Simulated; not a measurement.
**Stress against strain in Ge**

```xyz
2
Lattice="0.0000 2.8288 2.8288 2.8288 0.0000 2.8288 2.8288 2.8288 0.0000" Properties=species:S:1:pos:R:3 pbc="T T T"
Ge    2.8288    2.8288    2.8288
Ge    4.2432    4.2432    4.2432
```

Atom numbers follow the list: Ge1, Ge2.

Structure: COD 9011050, as refined from experiment and not relaxed.

The calculation used DFT, PBE, all-electron LAPW, scalar-relativistic.

Sampling and basis: a Γ-centred 10×10×10 k mesh, Fermi–Dirac smearing of 0.05 eV, basis error target 0.25 meV/atom, no spin polarisation.

The strain is applied along the Cartesian axes of the cell as listed (the other components stay zero). Fractional coordinates are held (clamped ions).

σ is the change of stress from the unstrained cell, whose pressure is 3.65 GPa (positive in compression); in σ tension is positive, so slopes are stress–strain coefficients at that pressure.

Only quantities that a quadratic follows smoothly over the whole series are listed; rougher ones are left out.

```tsv
εxx = εyy	σzz (GPa)	σxx (GPa)
-0.0300	-3.70	-6.08
-0.0100	-1.09	-1.82
0.0000	0.00	0.00
0.0100	0.98	1.65
0.0200	1.87	3.16
0.0300	2.67	4.53
```

Q: Fit the series and read off the stiffness at zero strain.

A: Least-squares fits y = p0 + p1 x + p2 x² to the rows give σzz (GPa): p1 = 106, p2 = -570; σxx (GPa): p1 = 176, p2 = -860. So 2 C12 = 106 GPa and C11 + C12 = 176 GPa.

Q: One run, at εxx = εyy = -0.0200, is withheld. Predict its row.

A: The fits give -2.35, -3.87; the run gave -2.32, -3.85.

Time and hardware: 7 timed runs behind this (inputs of 2 atoms) took 29 to 42 s of wall time each (median 39 s), on one thread of Arm Neoverse V2 or Intel Xeon Platinum 8375C (Ice Lake), where recorded. Launch command of the longest: `dft run input.yaml --threads 1 --pin off --max-ram 3072MiB --backend cpu --events-out ev --progress --plain --runs-dir out`. Some hosts were shared with other jobs. The program was a development build.
